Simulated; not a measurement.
# ScCuO2: from the start to rest, part 2 of 2

Wanted: the geometry at rest of ScCuO2 (a crystal from a database, its volume scaled a little), relaxing cell and atoms at 20 GPa, and its electronic structure there.

DFT, r2SCAN, with U_eff = 5.12 eV on Cu d, no spin polarisation, plane waves, PAW. Relaxing cell and atoms at 20 GPa.

**7. Outcome**

The COD cell was measured well above room temperature, so it is larger than a cold one.

This closing draws on all 2 parts.

```
                            quantity                                                                        value
                               moves                                                                            4
                        largest move                                                                   0.02 Å (O)
space group (0.01 Å), before / after                                                          P6_3/mmc / P6_3/mmc
                                cell  a = 3.053 Å, b = 3.053 Å, c = 11.304 Å, α = 90.00°, β = 90.00°, γ = 120.00°
                              volume                                                      11.41 Å³/atom (-10.4 %)
                 pressure at the end                                                                    20.01 GPa
                          gap (mesh)                                                            3.42 eV, indirect
                    least direct gap                                                                      3.52 eV
                       Bader charges                                                Cu +0.57, Sc +2.06, O -1.31 e
```

**Reading.** The volume shrank by 10.4 %, and the largest move of an atom is 0.02 Å apart from the change of the cell. With 24 symmetry operations imposed, the end may be a saddle point towards distortions that break them. It is gapped: 3.42 eV, with the least direct gap at 3.52 eV; within 0.7 eV of the edges the states project mainly on Cu d (56 %), O p (27 %) and Cu s (12 %) below and Sc d (43 %) and Cu s (21 %) above. Sc loses most charge (+2.06 e on average) and O gains most (-1.31 e).

Time and hardware: the run behind this (8 atoms in its input) took 98 s (wall time) on 2 threads of AMD EPYC 7R43 (Zen 3). Launch command: `dft run input.yaml --threads 2 --pin off --max-ram 3584MiB --backend cpu --events-out ev --progress --plain --runs-dir out`. The host was shared with other jobs. The program was a development build.
